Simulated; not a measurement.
**LaNi5H6 with hamiltonian.xc, scf.max_iter changed**

All numbers are calculated (PBE, no spin polarisation, no spin-orbit coupling; PAW set soft_2, 420 eV, k-mesh 9×9×8), not measured. These are the settings of the reference run.

Cell:

```
H La Ni
1.0
     5.37116    0.00000    0.00000
    -2.68558    4.65156    0.00000
     0.00000    0.00000    4.22544
H La Ni
6 1 5
Direct
  0.00660 0.50330 0.89041
  0.49670 0.50330 0.89041
  0.49670 0.99340 0.89041
  0.62466 0.81233 0.35147
  0.18767 0.81233 0.35147
  0.18767 0.37534 0.35147
  0.00000 0.00000 0.89687
  0.97740 0.48870 0.50423
  0.51130 0.48870 0.50423
  0.51130 0.02260 0.50423
  0.33333 0.66667 0.05156
  0.66667 0.33333 0.01897
```

The reference run of this cell is solved again as a single point with these keys changed:

| key | reference run | changed run |
| --- | --- | --- |
| hamiltonian.xc | pbe | lda+u |
| scf.max_iter | not typed | 75 |

How does the changed run end?

It is refused before the calculation starts. Message: Error: YAML parse error: error: line 24 column 7: hamiltonian.xc: unknown variant `lda+u`, expected one of `lda`, `lda-pw`, `pw92`, `pbe`, `pbesol`, `rpbe`, `revpbe`, `blyp`, `pbe0`, `revpbe0`, `b3lyp`, `b3lyp5`, `hse06`, `wpbeh`, `hiss`, `lc_wpbe`, `cam_b3lyp`, `hf`, `r2scan`, `r2scanh`, `r2scan0`, `r2scan50`
  --> <input>:24:7
   |
22 |   mp_grid: { grid: [9, 9, 8] }
23 | hamiltonian:
